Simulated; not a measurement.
## Varying the input for TiRh

All trials start from this input:

```yaml
crystal:
  lattice:
    - [3.115202, 0.0, 0.0]
    - [0.0, 3.115202, 0.0]
    - [0.0, 0.0, 3.115202]
  atoms:
    - { symbol: Ti, position: [0.5, 0.5, 0.5] }
    - { symbol: Rh, position: [0.0, 0.0, 0.0] }
basis:
  ecutwfc: 420
kpoints:
  mp_grid: { grid: [6, 6, 6] }
hamiltonian:
  xc: pbe
scf:
  occupations: { method: gaussian, width: 0.1 }
output:
  forces: true
  stress: true
  eigenvalues: true
```

Command:

```bash
dft run input.yaml --threads 1 --pin off --max-ram 1331MiB --backend cpu --events-out ev --progress --plain --runs-dir out
```

The run converges in 6 SCF iterations on 20 irreducible k-points: pressure -0.64 GPa, no gap.

The inputs are trials, many of them unsound on purpose. Their numbers show the effect of the settings and aren't properties of the material. Each trial's input is given as a difference from the reference's; energies are extrapolated to zero smearing where there is one, and pressure is positive in compression.

Trial 1:

```diff
 hamiltonian:
-  xc: pbe
+  xc: lda
```

The run converges in 6 SCF iterations on 20 irreducible k-points: pressure -12.85 GPa, no gap.

Trial 2:

```diff
 scf:
-  occupations: { method: gaussian, width: 0.1 }
+  occupations: { method: fermi_dirac, width: 0.0014 }
```

The run converges in 8 SCF iterations on 20 irreducible k-points: energy 1.76 meV per atom above the reference, pressure -0.63 GPa, no gap.

Trial 3:

```diff
 basis:
-  ecutwfc: 420
+  ecutwfc: 480
 hamiltonian:
-  xc: pbe
+  xc: pw92
 scf:
+  n_extra_bands: 2
+  convergence: { dr2_threshold: "1e-11 eV" }
```

The run converges in 7 SCF iterations on 20 irreducible k-points: pressure -12.86 GPa, no gap.

Trial 4:

```diff
 scf:
-  occupations: { method: gaussian, width: 0.1 }
+  occupations: { method: methfessel_paxton }
+  lower_state_search: "off"
```

The run converges in 5 SCF iterations on 20 irreducible k-points: energy 0.24 meV per atom above the reference, pressure -0.63 GPa, no gap.

Trial 5:

```diff
 scf:
-  occupations: { method: gaussian, width: 0.1 }
+  occupations: { method: cold, width: 0.0061 }
```

The run converges in 8 SCF iterations on 20 irreducible k-points: energy 1.73 meV per atom above the reference, pressure -0.61 GPa, no gap.

Trial 6:

```diff
 kpoints:
-  mp_grid: { grid: [6, 6, 6] }
+  mp_grid: { grid: [2, 4, 3], shift: [0.5, 0.5, 0.5] }
 scf:
-  occupations: { method: gaussian, width: 0.1 }
+  occupations: { method: methfessel_paxton, width: "0.02 Ry" }
+  n_extra_bands: 20
+accuracy: high
```

The run converges in 8 SCF iterations on 4 irreducible k-points: energy 194 meV per atom below the reference, pressure -1.83 GPa, no gap. It warns that the mesh lowers the symmetry.

Trial 7:

```diff
 kpoints:
-  mp_grid: { grid: [6, 6, 6] }
+  mp_grid: { kspacing: 1.0 }
 scf:
-  occupations: { method: gaussian, width: 0.1 }
+  occupations: { method: tetrahedron_uncorrected }
```

The run converges in 7 SCF iterations on 4 irreducible k-points: energy 105 meV per atom below the reference, pressure -2.45 GPa, no gap. It warns that the printed bands weren't solved further after the SCF.

Trial 8:

```diff
 kpoints:
-  mp_grid: { grid: [6, 6, 6] }
+  mp_grid: { grid: [4, 4, 4] }
 hamiltonian:
+  dispersion: d3bjatm
+accuracy: low
```

The run converges in 7 SCF iterations on 10 irreducible k-points: pressure -4.91 GPa, no gap.

Wall times with 2 atoms in the input: PBE single point (6 runs), 1.5 to 2.9 s each; PBE+D3(BJ)+ATM single point, 2.6 s; LDA single point (2 runs), 2.5 to 2.8 s each. They ran on one thread (processor not recorded). Each time covers all that its run computed. The program was a development build.
